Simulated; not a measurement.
## MoSe2

Level of theory: DFT, r²SCAN, scalar-relativistic, collinear spin; plane waves to 500 eV with PAW datasets, 8×8×2 k-mesh, Gaussian smearing of 0.05 eV. The datasets are the program's generated set soft_2.

```
Mo Se
1.0
     3.32145    0.00000    0.00000
    -1.66072    2.87646    0.00000
     0.00000    0.00000   13.69988
Mo Se
2 4
Direct
  0.33333 0.66667 0.25000
  0.66667 0.33333 0.75000
  0.33333 0.66667 0.62930
  0.66667 0.33333 0.12930
  0.33333 0.66667 0.87070
  0.66667 0.33333 0.37070
```

The chain of runs began from a cell as deposited in COD, expanded in volume. Of that entry: the entry's cell lengths or inner coordinates differ somewhat from later room-temperature determinations.

Magnetic state: non-magnetic, site spin moments none.

At this volume the pressure is -0.08 GPa.

The cell has space group P6_3/mmc (read at 0.01 Å). In it the stress is -0.09, -0.09, -0.07, 0.00, 0.00, 0.00 GPa and the largest force component 0.002 eV/Å. Each change below starts from this cell, without further relaxation. Stress is in GPa, positive in compression, in the order xx, yy, zz, yz, xz, xy; energies are counted from the cell above.

**Question.** What happens when atom 5 (Se) is moved by 0.02 Å along z?

**Answer.** The energy changes by 3.0 meV per cell, and the force on it along the shift is -0.300 eV/Å (−F/u = 15.00 eV/Å²). Stress: -0.31, -0.31, -0.74, 0.00, 0.00, 0.00.
```
atom  Fx (eV/Å)     Fy      Fz
 Mo1      0.000  0.000   0.000
 Mo2      0.000  0.000   0.265
 Se3      0.000  0.000   0.033
 Se4      0.000  0.000   0.001
 Se5      0.000  0.000  -0.300
 Se6      0.000  0.000   0.002
```
In a harmonic crystal the energy would rise by −½F·u = ½ × 15.00 × 0.02² eV = 3.0 meV, which matches.

**Question.** What stress follows from an engineering strain of 2 % in xx, atoms carried along?

**Answer.** -3.81, -1.29, -1.55, 0.00, 0.00, 0.00 GPa; the energy changes by 32.6 meV per cell.
```tsv
atom	Fx (eV/Å)	Fy	Fz
Mo1	0.000	-0.112	0.000
Mo2	0.000	0.112	0.000
Se3	0.000	-0.057	0.178
Se4	0.000	0.057	0.178
Se5	0.000	-0.057	-0.178
Se6	0.000	0.057	-0.178
```
The change of the stress over the strain gives a clamped-atom stiffness of about 186 GPa for this component, a secant value that lies under the elastic constant in tension and over it in compression, by several per cent for each per cent of strain.
In a harmonic crystal the energy would rise by V(½Cε² − σ₀ε), with σ₀ the stress of the unstrained cell, = 31.8 meV, which matches.

**Question.** All atoms and the cell are disturbed at random:
```xyz
6
Lattice="3.3287 -0.0056 -0.0261 -1.6691 2.9215 -0.0064 -0.1075 -0.0928 13.5911" Properties=species:S:1:pos:R:3 pbc="T T T"
Mo   -0.0151    1.9542    3.3661
Mo    1.6001    0.9262   10.1562
Se   -0.0842    1.8293    8.5908
Se    1.5711    0.9338    1.7676
Se   -0.0719    1.8505   11.7967
Se    1.6559    0.9754    4.9983
```
Give the energy change, the stress and the forces.

**Answer.** 153.3 meV per cell; stress 1.21, -1.11, 5.15, -0.31, -0.67, -0.07 GPa.
```tsv
atom	Fx (eV/Å)	Fy	Fz
Mo1	-0.682	-0.349	0.700
Mo2	-0.262	-1.245	0.904
Se3	0.078	0.666	-1.274
Se4	0.599	0.249	-0.892
Se5	0.184	0.584	0.368
Se6	0.083	0.095	0.193
```

The structure is built of weakly bound layers, and this functional has no dispersion term, so their spacing and all that hangs on it (volume, the soft elastic constants, low modes, dielectric constants) are poorly given. The relaxed cell is 8 % larger in volume than the cell of this structure in the Crystallography Open Database (20.13 Å³/atom, 1963).

The stiffness seen here belongs mainly to the individual Se–Mo–Se layer. When Se5 moves away from its Mo plane, the restoring force of -0.300 eV/Å is balanced almost wholly by Mo2 (0.265 eV/Å) and the Se on the other side of the same layer, while Se4, facing it across the gap, feels only 0.001 eV/Å. Covalent Mo 4d–Se 4p bonding explains the strong response within the layer; the faint one across the gap may reflect weak contact between filled Se shells or the absence of dispersion.

Stretching along xx drives both Se planes towards the Mo plane, the usual Poisson thinning, and also shifts the Mo and Se sublattices against each other in the plane, as a layer without an inversion centre allows. Letting the atoms follow these forces would lower the in-plane stiffness below the clamped value. It would probably also remove much of the tensile zz stress, which therefore says little about cohesion between layers.

Timing: 4 timed runs behind this (inputs of 6 atoms) needed 17 to 79 s of wall time each, on 4 threads of Arm Neoverse V2. Launch command: `dft run input.yaml --threads 4 --pin off --max-ram 7168MiB --backend cpu --events-out ev --progress --plain --runs-dir out`. The hosts were shared, and the program was a development build.
